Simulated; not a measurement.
Runs of the program on ZrSeS. It takes space group P3m1 (No. 156, trigonal). The conventional cell has a = 3.750 Å, b = 3.750 Å, c = 6.235 Å, α = 90.00°, β = 90.00°, γ = 120.00°. Zr (site symmetry 3m) is surrounded by 3 S at 2.57 Å and 3 Se at 2.70 Å. Around Se (site symmetry 3m) lie 3 Zr at 2.70 Å. S (site symmetry 3m) is surrounded by 3 Zr at 2.57 Å. The cell comes from a database or a generator and needn't be the stable form of this composition.

```tsv
level	gap on the mesh (eV)	pressure (GPa)	relaxed volume (Å³/atom)
PBEsol	0.41	0.0	23.57
PBEsol+D3(BJ)-ATM	0.16	0.0	(a)
PBEsol+D4	(b)	0.0	22.50
PBEsol+D3(BJ)	0.11	0.0	21.59
```

Alike in all rows: task relaxation of cell and atoms; potentials or basis built-in PAW; no spin polarisation; cell relaxed; k mesh 8 × 8 × 5; cutoff (eV) 420; smearing fermi-dirac 0.05 eV.

**Question.** Estimate the missing entries.

**Answer.** (a) 21.76; (b) 0.32.

Caveats: odd divisions of the mesh miss points on the zone boundary, where band edges often lie, so the gap on the mesh can be too wide; the plane-wave basis is chosen anew once the cell has moved, so the energies of steps on either side of that aren't comparable; the PAW data sets come from PBE, with cores solved anew for the run's functional, which leaves a small shift of forces and pressure; this functional lacks dispersion, which binds the layers, so the pressure and a relaxed spacing across them are unreliable (some runs).

A k mesh can miss the band edges, and the runs leave out spin-orbit coupling on Se, Zr.

Timing: 4 timed runs behind this (inputs of 3 atoms) took 24 to 29 s of wall time each, on 2 threads of Arm Neoverse V2. Among them: PBEsol cell relaxation, 24 s; PBEsol+D4 cell relaxation, 25 s; PBEsol+D3(BJ) cell relaxation, 29 s. Launch command: `dft run input.yaml --threads 2 --pin off --max-ram 5632MiB --backend cpu --events-out ev --progress --plain --runs-dir out`. The times give a sense of scale, and aren't a controlled comparison. The hosts were shared, and the program was a development build.
